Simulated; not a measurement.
## Sensitivity of the gradients in ZrO2 to the input

Cell: a computed structure from the Materials Project (it need not be an observed phase), atoms as given.

Space group Pnma (No. 62); a = 7.6661, b = 3.4478, c = 5.4258 Å.

```
site  Wyckoff  site symmetry       x       y       z
  Zr       4c            .m.  0.8304  0.2500  0.1440
  O5       4c            .m.  0.1100  0.2500  0.1084
  O6       4c            .m.  0.3566  0.7500  0.1309
```

One atom of each set is listed.

Reference run. The numbers come from a DFT calculation (PBE, plane waves and PAW (field gradients read without the response of the frozen cores, which leaves them typically 4 to 6 % off), scalar-relativistic, 420 eV cutoff, Γ-centred 3×6×4 k-points, Fermi–Dirac smearing 0.02 eV).

Task: The input is changed as follows: `hamiltonian.pseudopotentials`: {kind: paw, frozen_core: stored} → {kind: paw, source: jth}. What happens to V_zz (10²¹ V/m²) and η?

Result: 

```csv
site,V_zz reference,η reference,V_zz changed,η changed
Zr,-1.34,0.17,-1.42,0.11
O5,1.40,0.65,1.32,0.68
O6,-1.52,0.17,-1.40,0.18
```

The largest change of V_zz is on O6, from -1.52 to -1.40. In per cent, |V_zz| changes by +6 on Zr, -8 to -5 on O (all sites that start above 0.5). The cutoff that the program takes moves with it, from 420 to 1380 eV. The changed run reads another set of PAW files. SCF iterations: 7 and 9. New warnings: radial quadrature taken.

On the reference run: Without spin–orbit coupling (the program notes it for Zr) the gradients can shift by some per cent, and by up to a factor of two, as the program warns.

Run times: of two timed runs behind this (inputs of 12 atoms), the shorter took 7 s of wall time and the longer 38 s, on one thread of Intel Xeon 6975P-C (Granite Rapids). Launch command: `dft run input.yaml --threads 1 --pin off --max-ram 3072MiB --backend cpu --events-out ev --progress --plain --runs-dir out`. The hosts were shared, so the times are rough. The program was a development build.
